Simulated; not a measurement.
A surface is cut from this relaxed crystal of NaZnSb:

```cif
data_structure
_symmetry_space_group_name_H-M 'P4/nmm:1'
_symmetry_Int_Tables_number 129
_cell_length_a 4.4720
_cell_length_b 4.4720
_cell_length_c 7.4981
_cell_angle_alpha 90.000
_cell_angle_beta 90.000
_cell_angle_gamma 90.000
_cell_volume 149.95
loop_
_atom_site_label
_atom_site_type_symbol
_atom_site_symmetry_multiplicity
_atom_site_Wyckoff_symbol
_atom_site_fract_x
_atom_site_fract_y
_atom_site_fract_z
_atom_site_occupancy
Na1 Na 2 c 0.50000 0.00000 0.15747 1
Zn1 Zn 2 b 0.00000 0.00000 0.50000 1
Sb1 Sb 2 c 0.50000 0.00000 0.72307 1
```

Miller indices refer to the conventional cell of P4/nmm (No. 129), a = 4.472 Å, b = 4.472 Å, c = 7.498 Å, α = 90.00°, β = 90.00°, γ = 90.00°.

The (001) slab of 10 planes, 12.6 Å thick with 15 Å of vacuum as cut; outer planes Na (top) and Na (bottom).

All numbers below come from DFT PBE, scalar-relativistic, plane waves, PAW. Settings: cutoff 420 eV, Γ-centred mesh 8×8×1 on the computed 12-atom cell, Gaussian smearing of 0.10 eV; no spin polarisation. A dipole correction removes the field between periodic images along c.

Results for the relaxed slab:

| Property | Result |
| --- | --- |
| Surface energy (mean of both faces) | 0.18 J/m² |
| Work function | 2.78 eV |

Relaxation lowers the energy by 0.012 J/m² a face; the largest move is 0.136 Å.

| plane (bottom to top) | atoms | spacing to next, bulk (Å) | relaxed (Å) | change (%) |
| --- | --- | --- | --- | --- |
| 1 | Na | 0.896 | 0.722 | -19.4 |
| 2 | Sb | 1.673 | 1.712 | +2.3 |
| 3 | Zn2 | 1.673 | 1.670 | -0.1 |
| 4 | Sb | 0.896 | 0.892 | -0.4 |
| 5 | Na | 2.361 | 2.370 | +0.4 |
| 6 | Na | 0.896 | 0.892 | -0.4 |
| 7 | Sb | 1.673 | 1.670 | -0.1 |
| 8 | Zn2 | 1.673 | 1.712 | +2.3 |
| 9 | Sb | 0.896 | 0.722 | -19.4 |
| 10 | Na |  |  |  |

Spin-orbit coupling is left out, which matters for the bands of heavy elements.

Wall times, where recorded: PBE single point (2 runs, 6 to 12 atoms), 13 to 48 s each; PBE cell relaxation (6 atoms), 1.9 min; PBE relaxation (12 atoms), 3.7 min. They ran on one thread (processor not recorded). This isn't a like-for-like benchmark. The program was a development build.
